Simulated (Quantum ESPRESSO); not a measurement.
# HfTc (Pm-3m) in Quantum ESPRESSO: equation of state, part 2 of 2

Quantum ESPRESSO 7.5. The steps go on from the part before.

## 5. Single point, PBE, 17.48 Å³/atom

pw.in

```
&CONTROL
  calculation = 'scf'
  prefix = 'pwscf'
  outdir = './tmp'
  pseudo_dir = './pseudo'
  tprnfor = .true.
  tstress = .true.
  disk_io = 'nowf'
/
&SYSTEM
  ibrav = 0
  nat = 2
  ntyp = 2
  ecutwfc = 60
  nbnd = 21
  occupations = 'smearing'
  smearing = 'fd'
  degauss = 0.00367493
/
&ELECTRONS
  conv_thr = 4d-10
  electron_maxstep = 120
  mixing_beta = 0.5
/
ATOMIC_SPECIES
Hf   178.4900 Hf-sp.oncvpsp.upf
Tc    97.9072 Tc_ONCV_PBE-1.0.oncvpsp.upf
CELL_PARAMETERS angstrom
   3.2700000000    0.0000000000    0.0000000000
   0.0000000000    3.2700000000    0.0000000000
   0.0000000000    0.0000000000    3.2700000000
ATOMIC_POSITIONS crystal
Hf     0.0000000000    0.0000000000    0.0000000000
Tc     0.5000000000    0.5000000000    0.5000000000
K_POINTS automatic
8 8 8 0 0 0
```

The run is started by

```
OMP_NUM_THREADS=1 pw.x -in pw.in > pw.out
```

Wall time 14 s (1 thread of Arm Neoverse V1, shared host); peak memory 0.06 GiB.

The run converged. Its results:

* Free energy: -3730.0046 eV
* Pressure: -0.7 GPa
* Band gap on the k mesh: none (metal or under the smearing width)

## 6. Single point, PBE, 17.83 Å³/atom

pw.in: that of step 5 with these lines changed.

```diff
@@ -28,5 +28,5 @@
 CELL_PARAMETERS angstrom
-   3.2700000000    0.0000000000    0.0000000000
-   0.0000000000    3.2700000000    0.0000000000
-   0.0000000000    0.0000000000    3.2700000000
+   3.2916562603    0.0000000000    0.0000000000
+   0.0000000000    3.2916562603    0.0000000000
+   0.0000000000    0.0000000000    3.2916562603
 ATOMIC_POSITIONS crystal
```

Potentials or basis: SSSP 1.3 efficiency PBE.

The run is started by

```
OMP_NUM_THREADS=1 pw.x -in pw.in > pw.out
```

It took 14 s on 1 thread of Arm Neoverse V1, shared host; peak memory 0.07 GiB.

It converged, with:

```yaml
Free_energy: -3729.9941 eV
Pressure: -4.2 GPa
Band_gap_on_the_k_mesh: none (metal or under the smearing width)
```

## 7. Single point, PBE, 18.18 Å³/atom

pw.in: that of step 6 with these lines changed.

```diff
@@ -28,5 +28,5 @@
 CELL_PARAMETERS angstrom
-   3.2916562603    0.0000000000    0.0000000000
-   0.0000000000    3.2916562603    0.0000000000
-   0.0000000000    0.0000000000    3.2916562603
+   3.3130312505    0.0000000000    0.0000000000
+   0.0000000000    3.3130312505    0.0000000000
+   0.0000000000    0.0000000000    3.3130312505
 ATOMIC_POSITIONS crystal
```

Potentials or basis: SSSP 1.3 efficiency PBE.

The run is started by

```
OMP_NUM_THREADS=1 pw.x -in pw.in > pw.out
```

pw.out:

```text
This program is part of the open-source Quantum ESPRESSO suite
     for quantum simulation of materials; please cite
[... 9 lines left out ...]
     --------------------
     sticks:   dense  smooth     PW     G-vecs:    dense   smooth      PW
     Sum         749     749    233                15515    15515    2601

     Using Slab Decomposition

     bravais-lattice index     =            0
     lattice parameter (alat)  =       6.2607  a.u.
     unit-cell volume          =     245.3992 (a.u.)^3
     number of atoms/cell      =            2
     number of atomic types    =            2
     number of electrons       =        27.00
     number of Kohn-Sham states=           21
     kinetic-energy cutoff     =      60.0000  Ry
     charge density cutoff     =     240.0000  Ry
     scf convergence threshold =      4.0E-10
[... 182 lines left out ...]
    23.6632  23.6632  23.6632  26.1100  26.1100
[... 195 lines left out ...]
   -48.6282 -43.7943 -20.7406 -20.7406 -20.7221 -12.6048 -12.6048 -12.5664
    15.2174  15.5040  15.5040  15.8778  16.9302  16.9302  19.0306  19.2891
    23.2007  23.9897  25.7053  26.0055  27.0595

          k =-0.5000-0.5000-0.5000 (  1904 PWs)   bands (ev):

   -48.6273 -43.7926 -20.7368 -20.7368 -20.7368 -12.6076 -12.6076 -12.6076
    15.5894  15.5894  15.5894  16.5564  16.5564  16.5564  19.0426  19.0426
    24.0189  24.0189  25.0383  25.9404  27.7243

     the Fermi energy is    17.2820 ev

!    total energy              =    -274.14768721 Ry
     estimated scf accuracy    <          1.3E-10 Ry
     smearing contrib. (-TS)   =      -0.00131978 Ry
     internal energy E=F+TS    =    -274.14636743 Ry

     The total energy is F=E-TS. E is the sum of the following terms:
     one-electron contribution =     -54.79394620 Ry
     hartree contribution      =      40.14404246 Ry
     xc contribution           =     -46.15688687 Ry
     ewald contribution        =    -213.33957683 Ry

     convergence has been achieved in  10 iterations

     Forces acting on atoms (cartesian axes, Ry/au):

     atom    1 type  1   force =     0.00000000    0.00000000    0.00000000
     atom    2 type  2   force =     0.00000000    0.00000000    0.00000000

     Total force =     0.000000     Total SCF correction =     0.000000

     Computing stress (Cartesian axis) and pressure

          total   stress  (Ry/bohr**3)                   (kbar)     P=      -72.78
  -0.00049475   0.00000000   0.00000000          -72.78        0.00        0.00
   0.00000000  -0.00049475   0.00000000            0.00      -72.78        0.00
   0.00000000   0.00000000  -0.00049475            0.00        0.00      -72.78

=------------------------------------------------------------------------------=
   JOB DONE.
=------------------------------------------------------------------------------=
```

It took 16 s on 1 thread of Arm Neoverse V1, shared host; peak memory 0.07 GiB.

Results:

* Free energy: -3729.9693 eV
* Pressure: -7.3 GPa
* Band gap on the k mesh: none (metal or under the smearing width)

## 8. Single point, PBE, 18.53 Å³/atom

pw.in: that of step 7 with these lines changed.

```diff
@@ -28,5 +28,5 @@
 CELL_PARAMETERS angstrom
-   3.3130312505    0.0000000000    0.0000000000
-   0.0000000000    3.3130312505    0.0000000000
-   0.0000000000    0.0000000000    3.3130312505
+   3.3341339293    0.0000000000    0.0000000000
+   0.0000000000    3.3341339293    0.0000000000
+   0.0000000000    0.0000000000    3.3341339293
 ATOMIC_POSITIONS crystal
```

The run is started by

```
OMP_NUM_THREADS=1 pw.x -in pw.in > pw.out
```

Wall time 15 s (1 thread of Arm Neoverse V1, shared host); peak memory 0.07 GiB.

It converged, with:

- Free energy: -3729.9315 eV
- Pressure: -10.1 GPa
- Band gap on the k mesh: none (metal or under the smearing width)

## 9. Equation of state, PBE

Potentials or basis: SSSP 1.3 efficiency PBE.

No new run: the results of the series are fitted here.

What came out:

| Item | Value |
| --- | --- |
| Equilibrium volume | 17.42 Å³/atom |
| Bulk modulus | 184 GPa |
| Pressure derivative of the bulk modulus | 4.0 |

Energy against volume, from the lowest point:
| volume (Å³/atom) | energy (meV/atom) |
| --- | --- |
| 16.434 | 35.19 |
| 16.784 | 14.06 |
| 17.133 | 2.66 |
| 17.483 | 0.00 |
| 17.833 | 5.23 |
| 18.182 | 17.63 |
| 18.532 | 36.55 |

Spin-orbit coupling is left out, which matters for the levels of Hf.
